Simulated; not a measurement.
## GdPd3: relaxation of cell and atoms with PBEsol+D4

The system is GdPd3.

```
CELL_PARAMETERS angstrom
4.08000 0.00000 0.00000
0.00000 4.08000 0.00000
0.00000 0.00000 4.08000
ATOMIC_POSITIONS crystal
Gd 0.00000 0.00000 0.00000
Pd 0.50000 0.50000 0.00000
Pd 0.50000 0.00000 0.50000
Pd 0.00000 0.50000 0.50000
```

| Item | Value |
| --- | --- |
| Program | unnamed code |
| Task | relaxation of cell and atoms |
| Functional | PBEsol |
| Dispersion | D4 |
| Potentials or basis | built-in PAW |
| Cutoff | 420 eV (not typed: the program's choice for these potentials) |
| k mesh | 7 × 7 × 7 |
| Occupations | fermi-dirac, width 0.05 eV |
| Spin | collinear spin, ferromagnetic start |
| Starting moments | [7.0, 0.0, 0.0, 0.0] μB |

The relaxed volume is 16.61 Å³/atom. The relaxed cell is a = 4.050 Å, b = 4.050 Å, c = 4.050 Å, α = 90.00°, β = 90.00°, γ = 90.00°, the space group after relaxing (to 0.05 Å) is Pm-3m (No. 221) and the energy gained by relaxing is 3.7 meV/atom. The ionic steps are 4, the pressure after relaxing is 0.0 GPa and the band gap on the k mesh is none (metal or under the smearing width). The net moment is 7.05 μB per cell. The absolute moment is 7.06 μB per cell. The site moments are Gd +6.92; Pd +0.01 μB.

The path:
```tsv
step	energy change (eV)	largest force (eV/Å)	volume (Å³)
1	0.0000	0.0000	67.92
2	-0.0153	0.0000	66.54
3	-0.0155	0.0000	66.43
4	-0.0150	0.0000	66.43
```

Final structure:
```
CELL_PARAMETERS angstrom
4.04999 0.00000 0.00000
0.00000 4.04999 0.00000
0.00000 0.00000 4.04999
ATOMIC_POSITIONS crystal
Gd 0.00000 0.00000 0.00000
Pd 0.50000 0.50000 0.00000
Pd 0.50000 0.00000 0.50000
Pd 0.00000 0.50000 0.50000
```

Levels at points of the mesh, in eV from the Fermi level:
Spin up:
```tsv
k point	band 37	band 38	band 39	band 40	band 41	band 42
(0.00, 0.00, 0.00)	-0.11	-0.11	-0.11	3.64	3.64	3.80
```
Spin down:
```tsv
k point	band 30	band 31	band 32	band 33	band 34	band 35
(0.00, 0.00, 0.00)	-0.11	-0.11	-0.11	1.47	1.47	1.47
```

It took 22 s on 2 threads of Intel(R) Xeon(R) Platinum 8375C CPU @ 2.90GHz (Ice Lake), with other jobs on the host, peak memory 0.48 GiB.

Caveat: the plane-wave basis is chosen anew once the cell has moved, so the energies of steps on either side of that aren't comparable; spin-orbit coupling is left out, which moves the levels of the heavy elements; without U or exact exchange the f levels are misplaced, which can shift volumes; pairwise dispersion overbinds metals, which lowers pressure and volume; the PAW data sets come from PBE, with cores solved anew for the run's functional, which leaves a small shift of forces and pressure. The state reached can hang on the start; a lower one may exist.
